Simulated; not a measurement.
# Bi under changes of volume

One of the cells (31.117 Å³/atom); the others are scaled copies at fixed shape and fractional positions:

```
Bi
1.0
    -1.98143    1.98143    1.98143
     1.98143   -1.98143    1.98143
     1.98143    1.98143   -1.98143
Bi
1
Cartesian
  0.0000 0.0000 0.0000
```

This isn't the form of Bi at room conditions, which is rhombohedral.

| Property | Result |
| --- | --- |
| Program | unnamed code |
| Functional | r2SCAN |
| Potentials or basis | all-electron LAPW, scalar-relativistic |
| Cutoff | 159 eV (chosen from the basis error) |
| Basis error allowed | 0.001 eV/atom |
| k mesh | 9 × 9 × 9 |
| Occupations | fermi-dirac, width 0.05 eV |
| Spin | no spin polarisation |

```tsv
volume (Å³/atom)	energy over the lowest point (meV/atom)	pressure (GPa)
29.250	24.01	4.1
29.872	10.74	2.6
30.495	2.86	1.3
31.117	0.00	0.1
31.739	1.71	-1.0
32.362	?	?
32.984	17.01	-2.9
```

Question: What does the run at 32.362 Å³/atom give?

Answer: Energy over the lowest point 7.52 meV/atom; pressure -2.0 GPa.

Worked out: A Birch-Murnaghan fit of order 3 (a polynomial in V^(-2/3)) to the other rows has its minimum at 31.19 Å³/atom with B0 = V·E''(V) = 58 GPa and B' = 3.7. It gives 7.48 meV/atom at 32.362 Å³/atom, against the run's 7.52, and -dE/dV = -2.0 GPa, against -2.0.

Energies are extrapolated to zero smearing.

Timing: 7 timed runs behind this (r2SCAN single point) took 3.6 to 3.9 s of wall time each (median 3.7 s), on one thread of AMD EPYC 7R13 (Zen 3). Launch command: `dft run input.yaml --threads 1 --pin off --max-ram 3072MiB --backend cpu --events-out ev --progress --plain --runs-dir out`. The hosts were shared with other jobs. The program was a development build.
